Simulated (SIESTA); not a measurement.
Runs of SIESTA 5.4.2 on NiO2. Symmetry: P6_3/mmc, No. 194, hexagonal system. Conventional cell: a = 2.912 Å, b = 2.912 Å, c = 10.555 Å, α = 90.00°, β = 90.00°, γ = 120.00°. Ni (site symmetry -3m) is surrounded by 6 O at 1.93 Å. O (site symmetry 3m) has 3 Ni at 1.93 Å as nearest neighbours. The cell comes from a database or a generator and needn't be the stable form of this composition.

| task | level | potentials or basis | cell | k mesh | gap on the mesh (eV) | pressure (GPa) | moment (μB) | largest force (eV/Å) |
| --- | --- | --- | --- | --- | --- | --- | --- | --- |
| band structure | LDA | PseudoDojo 0.4 standard (LDA files), DZP (energy shift 0.003 Ry; two zetas on semicore shells) | as given | 10 × 10 × 3 | (c) | -18.5 | 0.00 | (a) |
| single point | PBE | PseudoDojo 0.4 standard (PBE files), DZP (energy shift 0.003 Ry; two zetas on semicore shells) | as given | 10 × 10 × 3 | 0.88 | -8.1 | 0.00 | 0.30 |
| band structure | PBEsol | PseudoDojo 0.4 standard (PBEsol files), DZP (energy shift 0.003 Ry; two zetas on semicore shells) | as given | 10 × 10 × 3 | 0.84 | -13.7 | 0.00 | (b) |
| single point | PBE | PseudoDojo 0.4 standard (PBE files), DZP (energy shift 0.003 Ry; two zetas on semicore shells) | atoms moved at random, drawn with an rms of 0.05 Å | 10 × 10 × 3 | 0.87 | -7.8 | 0.00 | 1.06 |

Alike in all rows: spin collinear, ferromagnetic start; smearing fermi-dirac 0.05 eV; grid cutoff 800 Ry; energy shift 0.003 Ry.

Q: Fill in the values left out.

A: (a) 1.13; (b) 0.74; (c) 0.79.

Caveats: short orbitals over semicore shells can move pressures by several GPa; the basis of atomic orbitals isn't converged, which shifts pressures, moduli and gaps; an odd mesh through Γ misses points on the zone boundary, where band edges often lie (some runs); forces of over 1 eV/Å show positions far from the minimum, so gaps and moduli don't describe the material at rest (some runs).

Wall-clock times with 6 atoms in the input: PBEsol band structure, 2.5 min on one thread of AMD EPYC 7R43 (Zen 3); LDA band structure, 2.6 min on one thread of AMD EPYC 7R43 (Zen 3); PBE single point (2 runs), 2.7 to 3.9 min each on one thread of Intel Xeon Platinum 8488C (Sapphire Rapids). Launch command of the longest: `siesta < NiO2.fdf > NiO2.out 2>&1`. The times give a sense of scale, and aren't a controlled comparison. The hosts were shared with other jobs, which can slow a run.
